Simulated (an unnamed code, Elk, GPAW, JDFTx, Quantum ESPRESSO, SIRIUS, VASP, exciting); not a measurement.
**ZnSe: programs and potentials compared**

```
Se Zn
1.0
     0.00000    2.83380    2.83380
     2.83380    0.00000    2.83380
     2.83380    2.83380    0.00000
Se Zn
1 1
Direct
  0.75000 0.75000 0.75000
  0.00000 0.00000 0.00000
```

Alike in all runs: task equation of state; functional PBE; k mesh 8 × 8 × 8; occupations fermi-dirac, width 0.05 eV; no spin polarisation; no spin-orbit coupling.

| program and potentials | plane-wave cutoff (eV) | notes | equilibrium volume (Å³/atom) | bulk modulus (GPa) |
| --- | --- | --- | --- | --- |
| SIRIUS, all-electron FP-LAPW, apw+lo standard | - | - | 23.54 | 56.9 |
| unnamed code, unnamed-code PAW (earlier soft set) | 420 | - | 23.55 | 56.8 |
| unnamed code, all-electron LAPW, scalar-relativistic | - | - | 23.56 | 56.6 |
| Quantum ESPRESSO, SSSP 1.3 efficiency PBE | 748 | - | 23.59 | 56.7 |
| Elk, all-electron APW+lo, large basis | - | - | 23.56 | 56.6 |
| VASP, PBE PAW files Se, Zn, 520 eV | 520 | - | 23.64 | 56.9 |
| exciting, all-electron LAPW+lo, shipped species files, valence relativity iora* | - | - | 23.59 | 55.8 |
| JDFTx, PseudoDojo-SR-PBE-0.5-standard with smoothed tails | 1170 | - | 23.55 | 56.7 |
| GPAW, GPAW PAW data sets (gpaw-data 1.2.1) | 600 | - | 23.55 | 57.3 |

The equilibrium volume spans 23.54 (SIRIUS, all-electron FP-LAPW, apw+lo standard) to 23.64 Å³/atom (VASP, PBE PAW files Se, Zn, 520 eV), with all-electron results at 23.54 to 23.59. The bulk modulus spans 55.8 (exciting, all-electron LAPW+lo, shipped species files, valence relativity iora*) to 57.3 GPa (GPAW, GPAW PAW data sets (gpaw-data 1.2.1)), with all-electron results at 55.8 to 56.9.

The functional is the same throughout but for its coding, so the spread measures potentials, basis and numerics; runs on potential files found faulty are left out.

Timing (inputs of 2 atoms): PBE equation of state in the unnamed code (2 runs), 15 s to 1.9 min each on one thread. Each time covers all that its run computed. The hosts were shared, so the times are rough. The unnamed code was a development build. The version of Quantum ESPRESSO was 7.5.
